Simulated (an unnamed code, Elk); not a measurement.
HfRu: Fourier components of the all-electron density

```
Hf Ru
1.0
     3.22500    0.00000    0.00000
     0.00000    3.22500    0.00000
     0.00000    0.00000    3.22500
Hf Ru
1 1
Cartesian
  0.0000 0.0000 0.0000
  1.6125 1.6125 1.6125
```

Atom numbers follow the list: Hf1, Ru2.

Conventional cell: a = 3.225 Å, b = 3.225 Å, c = 3.225 Å, α = 90.00°, β = 90.00°, γ = 90.00°. Hf (atom 1) has 8 Ru at 2.79 Å as nearest neighbours. Ru (atom 2) is surrounded by 8 Hf at 2.79 Å.

The cell is COD entry 1523508, as deposited and not checked against the literature; nothing was relaxed.

No spin–orbit coupling, which matters for the heavy atoms here.

Theory: DFT, PBE, all-electron APW+lo, Dirac cores, scalar-relativistic bands in Elk 11.2.3 with local patches.

Numerical set-up: a Γ-centred 10×10×10 k mesh, Fermi–Dirac smearing of 0.0272 eV, R·Kmax = 8 on the mean sphere radius, lmax = 10, no spin polarisation; the unnamed code's LAPW agrees with Elk's plain run of this crystal in finding no gap (where the two part, Elk's levels and gaps are left out).

|F| is in electrons for the cell listed above (2 atoms), for atoms at rest (no thermal factor, no anomalous dispersion); h k l refer to that cell's reciprocal vectors, one member of each set of equal d and |F|.

```csv
h k l,count,d (Å),sin θ/λ (1/Å),F modulus (e)
1 0 0,6,3.2250,0.155,?
0 1 -1,12,2.2804,0.219,93.10
1 1 -1,8,1.8620,0.269,?
2 0 0,6,1.6125,0.310,82.54
1 0 2,24,1.4423,0.347,23.15
1 1 2,24,1.3166,0.380,75.49
0 2 -2,12,1.1402,0.439,?
1 2 -2,24,1.0750,0.465,20.14
0 3 0,6,1.0750,0.465,20.32
3 0 -1,24,1.0198,0.490,65.55
3 1 1,24,0.9724,0.514,19.02
2 -2 2,8,0.9310,0.537,62.22
2 3 0,24,0.8945,0.559,17.92
1 -2 -3,48,0.8619,0.580,59.18
0 4 0,6,0.8062,0.620,56.44
2 -2 -3,24,0.7822,0.639,16.07
4 0 1,24,0.7822,0.639,16.21
4 1 -1,24,0.7601,0.658,54.27
3 3 0,12,0.7601,0.658,54.36
3 3 1,24,0.7399,0.676,15.33
```

(1) Fill in the row 0 2 -2.

(2) Fill in the row 1 0 0.

(3) Fill in the row 1 1 -1.

(4) What is F(000)?

## Answers

(1) |F| = 70.01 e.

(2) |F| = 26.29 e.

(3) |F| = 24.85 e.

(4) The number of electrons in the cell, 116.

Wall times with 2 atoms in the input: unnamed code, 44 s on one thread (processor not recorded); time covers all that its run computed. Some hosts were shared with other jobs. The unnamed code was a development build.
